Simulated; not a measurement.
Crystal: BaFeO3.

```
Ba Fe O
1.0
     4.02000    0.00000    0.00000
     0.00000    4.02000    0.00000
     0.00000    0.00000    4.02000
Ba Fe O
1 1 3
Direct
  0.00000 0.00000 0.00000
  0.50000 0.50000 0.50000
  0.50000 0.00000 0.50000
  0.00000 0.50000 0.50000
  0.50000 0.50000 0.00000
```

A run of the program on this cell left the log below. Logs are shortened: lines on timing, memory, paths and dates and some standing lists are left out, and cuts for length are marked.

```text
Warning: output.stress: scf.convergence.dr2_threshold = 1e-7 eV (the SCF's general default) is looser than the 5e-10 eV advised for a printed stress (1e-10 eV for each atom of the cell: 5). What an SCF threshold leaves in a stress goes as its square root, and in the free energy as the threshold itself, and one threshold admits the most on a small cell: of the crystals measured, under no hybrid functional and no lock of the moments, on runs that ended without the residual-converged pass, on stresses that held no estimate of that error, the worst erred by over 100 MPa in a component at 1e-7 eV an atom and by under 5 at 1e-10. Set scf.convergence.dr2_threshold to 5e-10 eV or tighter. The threshold is an SCF's pass mark: one that does not reach it within its budget of iterations ends unconverged, or closes short of it on a stop that the run arms, and scf.convergence.dr2_threshold's page says what that costs each kind of run
Warning: RAYON_NUM_THREADS=2 ignored (pool sized by the plan → 2); use --threads N
Engine: dft, x86_64-unknown-linux-gnu
Pseudopotentials: kind: paw
Pseudopotential: Ba, paw, valence charge 10, recommended cutoff 420 eV (normal), Ba.paw
Pseudopotential: Fe, paw, valence charge 16, recommended cutoff 420 eV (normal), Fe.paw
Pseudopotential: O, paw, valence charge 6, recommended cutoff 420 eV (normal), O.paw
Functional definition: PBEsol
  exchange = pbesol_x
  correlation = pbesol_c
Crystal: 5 atoms, lattice volume = 64.965 Å³
Basis set: ecut = 420 eV, 1309 PW (Γ), exchange–correlation on 54×54×54 points (8 copies of the dense FFT grid, shifted against one another)
Bands: 28, of which v1, the nominal top of the filled ones, is band 22 counted from 1 (21 counted from 0)
Symmetry: 48 space group operations
Space group: Pm-3m (ITA 221), of the structure as read, at distance tolerance 4.0e-5 Å
Magnetic group: BNS 221.92 (UNI 1594), of the structure as read, at distance tolerance 4.0e-5 Å
k-points: 20 of 216
Non-local potential: Ba, projectors of the file, l = 0: 3, l = 1: 2, l = 2: 2, l = 3: 2
Non-local potential: Fe, projectors of the file, l = 0: 3, l = 1: 2, l = 2: 3, l = 3: 1
Non-local potential: O, projectors of the file, l = 0: 2, l = 1: 2, l = 2: 1
PAW form: soft (Blöchl's): semilocal exchange-correlation on the pseudo side does not see the compensation charge
PAW frozen core: Ba, regenerated for the run's functional, and the local potential with it (the file was generated under x = pbe(κ = 0.804, μ = 0.2195149727645171), c = pbe(β = 0.06672455060314922))
PAW frozen core: Fe, regenerated for the run's functional, and the local potential with it (the file was generated under x = pbe(κ = 0.804, μ = 0.2195149727645171), c = pbe(β = 0.06672455060314922))
[... 40 lines left out ...]
  E_local      = -4225.358889  (includes V_loc(G=0)·N_el)
  E_nonlocal   = 421.163650
  E_hartree    = 1722.995953
  E_xc         = -499.979770
  E_vxc        = -564.149990  (∫ρ·V_xc dr)
  E_paw        = -6925.969101  (= ΣΔE_a)
  E_vpaw       = -431.175357  (= ΣTr[D̂ρ^β])
  E_aug_tail   = 0.007656  (compensation charges beyond the density's cutoff)
  E_ewald      = -3517.373015
  E_core_change = 0.436499  (= ΣΔE_core)
  E_smearing   = -0.070456  (= −TS)
  E_closure    = -0.000000  (closes the sum)
  Σ components = -11995.323523   (vs F -11995.323523, Δ=0.00e0)
--- Forces (eV/Å), atoms counted from 1 ---
  atom   1  Ba    -0.00000000     0.00000000    -0.00000000
  atom   2  Fe     0.00000000    -0.00000000    -0.00000000
  atom   3  O     -0.00000000    -0.00000000    -0.00000000
  atom   4  O      0.00000000    -0.00000000     0.00000000
  atom   5  O      0.00000000    -0.00000000    -0.00000000
  max |Σ_I F_I| component: 1.13e-28 eV/Å
--- Stress (GPa, compression-positive) ---
      -17.035675       0.000000       0.000000
        0.000000     -17.035675       0.000000
        0.000000       0.000000     -17.035675
  P = ⅓ Tr σ = -17.0357 GPa (-170.357 kbar)
--- Band table (eV; the first three rows and the last of 40) ---
  k-point 0 ↑: bands = ["-78.3174", "-44.4505", "-44.4505", "-44.4505", "-15.0407", "-7.5786", "-6.5620", "-6.5620", "-0.2269", "-0.2269", "-0.2269", "6.4118", "6.4118", "6.4118", "7.8516", "7.8516", "7.8516", "8.3521", "8.3521", "8.3521", "8.8228", "8.8228", "9.2536", "9.2536", "9.2536", "14.6900", "14.6900", "16.1307"]
  k-point 1 ↑: bands = ["-78.3174", "-44.4508", "-44.4505", "-44.4505", "-15.0132", "-7.5844", "-6.6191", "-6.5542", "-0.1787", "-0.1787", "-0.1217", "5.8556", "6.3558", "6.3558", "7.4278", "7.4278", "7.8577", "8.1517", "8.3576", "8.6208", "8.6208", "8.8238", "9.3097", "9.3097", "9.8791", "15.1425", "15.1892", "16.7697"]
  k-point 2 ↑: bands = ["-78.3174", "-44.4513", "-44.4504", "-44.4504", "-14.9569", "-7.6357", "-6.6824", "-6.5387", "-0.0776", "-0.0776", "0.0805", "5.0368", "6.1984", "6.1984", "7.0072", "7.0072", "7.7534", "7.7996", "7.8700", "8.6291", "8.6291", "8.8249", "9.5887", "9.5887", "10.5671", "16.0859", "16.3570", "17.9124"]
  k-point 19 ↓: bands = ["-76.5884", "-42.7640", "-42.7640", "-42.7640", "-14.7815", "-6.7531", "-6.7531", "-6.7531", "-0.8800", "-0.8800", "-0.8800", "3.8378", "5.4713", "5.4713", "7.0325", "7.0325", "7.0325", "9.4365", "9.4365", "9.4365", "11.0777", "11.0777", "11.0777", "13.5531", "13.5531", "16.2598", "16.2598", "16.2598"]
```

Problem. Write the input and the command behind it.

Solution. Single point with PBEsol, collinear spin, ferromagnetic start. The files as run (others can give the same):

input.yaml
```yaml
crystal:
  lattice:
    - [4.02, 0.0, 0.0]
    - [0.0, 4.02, 0.0]
    - [0.0, 0.0, 4.02]
  atoms:
    - { symbol: Ba, position: [0.0, 0.0, 0.0] }
    - { symbol: Fe, position: [0.5, 0.5, 0.5], spin: 1.5 }
    - { symbol: O, position: [0.5, 0.0, 0.5] }
    - { symbol: O, position: [0.0, 0.5, 0.5] }
    - { symbol: O, position: [0.5, 0.5, 0.0] }
hamiltonian:
  xc: pbesol
  pseudopotentials: { kind: paw }
magnetization:
  spin_polarized: true
  initial_magnetization: 1.5
  spin_locking: { lock_magnetization: hard }
kpoints:
  mp_grid: { grid: [6, 6, 6] }
scf:
  occupations: { method: fermi_dirac, width: 0.05 }
  lower_state_search: "off"
output:
  forces: true
  stress: true
  eigenvalues: true
```

Potentials or basis: built-in PAW.
The run is started by
```bash
$ dft run input.yaml --threads 2 --pin off --max-ram 5632MiB --backend cpu --events-out ev --progress --plain --runs-dir out
```

Caveat: the pressure holds a Pulay correction of +0.6 GPa for the finite cutoff; the total moment is fixed, so each spin has its own Fermi level; a cell with one magnetic atom can't hold antiferromagnetic order, which such compounds often take; the PAW data sets come from PBE, with cores solved anew for the run's functional, which leaves a small shift of forces and pressure; the thresholds are loose for stress.

The PBEsol single point behind this (5 atoms in its input) took 1.3 s of wall time on 2 threads of AMD EPYC 9R45 (Zen 5), with a peak memory of 0.44 GiB. The host was shared with other jobs. The program was a development build.
